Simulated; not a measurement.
Space group P3m1 (No. 156). a = 3.119 Å, b = 3.119 Å, c = 5.052 Å, α = 90.00°, β = 90.00°, γ = 120.00°
```csv
atom,site,symmetry,x,y,z
Al,1a,3m.,0.0000,0.0000,0.9995
Ga,1c,3m.,0.6667,0.3333,0.4972
N,1c,3m.,0.6667,0.3333,0.1128
N,1a,3m.,0.0000,0.0000,0.6268
```

Equation of state of this AlGaN2 structure (not necessarily the ground state), with shape and atoms relaxed at each volume where symmetry leaves them free. All numbers below come from DFT LDA, scalar-relativistic, plane waves, PAW.

Settings: cutoff 420 eV, Γ-centred mesh 12×12×6 on the computed 4-atom cell, Gaussian smearing of 0.02 eV; no spin polarisation.

| V (Å³/atom) | E − E(largest V) (meV/atom) | P (GPa) | gap on mesh (eV) |
| --- | --- | --- | --- |
| 9.366 | 64.56 | 34.36 | 4.04 |
| 9.686 | 6.99 | 23.69 | 3.79 |
| 10.005 | -30.88 | 14.55 | 3.55 |
| 10.324 | -51.88 | 6.72 | 3.31 |
| 10.644 | -58.41 | 0.00 | 3.09 |
| 10.963 | -52.52 | -5.76 | 2.87 |
| 11.282 | -36.00 | -10.70 | 2.66 |
| 11.708 | 0.00 | -16.20 | 2.39 |

**Question.** Fit a third-order Birch–Murnaghan equation to E(V).

**Answer.** V0 = 10.64 Å³/atom, B0 = 207 GPa, B0' = 4.1.

Wall time of the runs with 4 atoms in the input, where recorded: LDA cell relaxation, 27 s on one thread of Intel Xeon 6975P-C (Granite Rapids); LDA fixed-volume relaxation (7 runs), 46 to 65 s each on one thread of AMD EPYC (Zen 3). This isn't a like-for-like benchmark. The hosts were shared, and the program was a development build.
